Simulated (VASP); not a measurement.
Runs of VASP 6.6.1 on YbB6. It takes space group Pm-3m (No. 221, cubic). Conventional cell: a = 4.144 Å, b = 4.144 Å, c = 4.144 Å, α = 90.00°, β = 90.00°, γ = 90.00°. Yb (site symmetry m-3m) is surrounded by 24 B at 3.05 Å. B (site symmetry 4mm) is surrounded by 5 B at 1.72 Å. 

```tsv
level	further INCAR settings	pressure (GPa)	moment (μB)	largest force (eV/Å)
AM05	ALGO = Fast; EDIFF = 1e-06	-2.7	0.00	1.66
RPBE	ALGO = Fast; EDIFF = 1e-06	3.4	0.00	1.77
PBE	ALGO = Fast; EDIFF = 1e-06	-0.2	0.07	(c)
PBEsol	ALGO = Fast; EDIFF = 1e-06	-3.1	0.07	(b)
r2SCAN	ALGO = Normal; EDIFF = 1e-06	-1.8	0.08	1.66
revPBE	ALGO = Fast; EDIFF = 1e-06	2.3	0.00	(a)
```

Alike in all rows: task band structure; potentials or basis VASP PAW PBE potentials, release 64 (Yb, B); spin collinear, ferromagnetic start; cell as given; k mesh 5 × 5 × 5; cutoff (eV) 520; smearing fermi-dirac 0.05 eV.

Question: Estimate the missing entries.

Answer: (a) 1.75; (b) 1.68; (c) 1.67.

Caveats: the PAW data sets were made with another functional, which shifts forces and pressure a little (some runs); forces of over 1 eV/Å show positions far from the minimum, so gaps and moduli don't describe the material at rest (some runs).

Wall time of the runs with 7 atoms in the input: revPBE band structure, 5.1 min; AM05 band structure, 5.1 min; PBEsol band structure, 5.4 min; RPBE band structure, 5.9 min; PBE band structure, 6.3 min; r2SCAN band structure, 13 min. They ran on one MPI rank of AMD EPYC 9R45 (Zen 5). The times give a sense of scale, and aren't a controlled comparison. The hosts were shared, so the times are rough.
